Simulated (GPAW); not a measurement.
## Mn3CuN in GPAW: convergence with plane-wave cutoff (eV)

The system is Mn3CuN.

```
CELL_PARAMETERS angstrom
3.82885 0.00000 0.00000
0.00000 3.82885 0.00000
0.00000 0.00000 3.82885
ATOMIC_POSITIONS crystal
Cu 0.00000 0.00000 0.00000
Mn 0.50000 0.00000 0.50000
Mn 0.50000 0.50000 0.00000
Mn 0.00000 0.50000 0.50000
N 0.50000 0.50000 0.50000
```

The cell comes from a database or a generator and needn't be the stable form of this composition.

- Program: GPAW 26.7.0
- Task: convergence study
- Functional: r2SCAN
- Potentials or basis: GPAW PAW data sets (gpaw-data 1.2.1)
- Cutoff: 300 eV
- Basis: pw
- k mesh: 4 × 4 × 4
- Occupations: fermi-dirac, width 0.05 eV
- Spin: collinear spin, ferromagnetic start
- Starting moments: [0.6, 4.0, 4.0, 4.0, 0.0] μB

These are the settings of the first run; the series varies plane-wave cutoff (eV), with any setting tied to it.

Hardware: 1 thread of Arm Neoverse V2, on a shared host.

```
plane-wave cutoff (eV)  energy less the tightest run, at zero smearing (meV/atom)  pressure (GPa)  largest site moment (μB)  SCF cycles  CPU time (s)  peak memory (GiB)
                   300                                                    1173.92          -12.65                      3.34          16            49               0.31
                   350                                                     709.77           -5.33                      3.38          16            91               0.32
                   400                                                     413.97            1.11                      3.39          17            98               0.32
                   500                                                     130.85           11.64                      3.42          17            86               0.34
                   600                                                      44.23           16.27                      3.42          17           180               0.37
                   700                                                      15.77           17.79                      3.43          17           180               0.39
                   800                                                       5.23           18.44                      3.43          17           170                0.4
                  1000                                                       0.68           18.83                      3.43          17           290               0.46
                  1200                                                       0.00           18.86                      3.43          17           320               0.52
```

Against the tightest run, the energy stays within 1 meV/atom from 1000 on; the pressure stays within 0.1 GPa from 1000 on; the largest site moment stays within 0.02 μB from 500 on. The tightest run that finished is the yardstick and may itself not be fully converged.

Caveat, for the tightest run too: the k mesh is coarse (spacing up to 0.41 Å⁻¹), so the values aren't converged; with these Cu and Au data sets, volumes or pressures lay over 1.5 % or 2 GPa off other programs in two to four cells of ten; so large a pressure means that the cell lies far from this level's equilibrium, or that cutoff or potentials fall short; the potentials were made for another functional, which shifts forces and pressure; only a ferromagnetic start was run, and an antiferromagnetic order may lie lower in energy.
